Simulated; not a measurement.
**Al: frozen-core PAW against all-electron methods**

```yaml
crystal:
  lattice:
    - [-1.59122, 1.59122, 1.59122]
    - [1.59122, -1.59122, 1.59122]
    - [1.59122, 1.59122, -1.59122]
  atoms:
    - { symbol: Al, position: [0.00000, 0.00000, 0.00000] }
```

The conventional cell has a = 3.182 Å, b = 3.182 Å, c = 3.182 Å, α = 90.00°, β = 90.00°, γ = 90.00°. Al (atom 1) has 8 Al at 2.76 Å as nearest neighbours.

Structure from Materials Project entry mp-998860 (possibly hypothetical), not relaxed further.

Methods: DFT, r2SCAN, PAW with the program's default frozen-core files, scalar-relativistic; DFT, r2SCAN, all-electron PAW with datasets made for the crystal, scalar-relativistic; DFT, r2SCAN, all-electron LAPW, scalar-relativistic.

For PAW: a Γ-centred 18×18×18 k mesh, Fermi–Dirac smearing of 0.08 eV, cutoff 500 eV, no spin polarisation; the PAW files were made with PBE, and the program remakes their frozen cores for this functional. The crystal-made all-electron datasets (AE datasets) take a cutoff of 140 eV at this cell. LAPW targets a basis error of 0.5 meV/atom. The runs share mesh, smearing and spin set-up. Plane-wave (PAW) pressures include the program's estimate of the Pulay term.

Stress and pressure are positive in compression.

Levels count from the Fermi level.

```json
{"quantity": "pressure (GPa)", "PAW": "?", "AE datasets": "0.59", "LAPW": "0.60"}
{"quantity": "highest filled level at N (eV)", "PAW": "-4.054", "AE datasets": "-4.058", "LAPW": "-4.058"}
{"quantity": "lowest empty level at N (eV)", "PAW": "?", "AE datasets": "8.761", "LAPW": "8.762"}
{"quantity": "highest filled level at Γ (eV)", "PAW": "-12.049", "AE datasets": "-12.067", "LAPW": "-12.067"}
{"quantity": "lowest empty level at Γ (eV)", "PAW": "?", "AE datasets": "14.234", "LAPW": "14.235"}
```

Task: Fill in "PAW" for the row "lowest empty level at N (eV)".

Result: 8.700.

Task: Give the missing entry: row "pressure (GPa)", column "PAW".

Result: 0.47.

Task: Give the missing entry: row "lowest empty level at Γ (eV)", column "PAW".

Result: 14.109.

Cost: 3 timed runs behind this took 7.6 to 16 s of wall time each, on one thread (processor not recorded). Launch command: `dft run input.yaml --threads 1 --pin off --max-ram 2048MiB --backend cpu --events-out ev --progress --plain --runs-dir out`. The program was a development build.
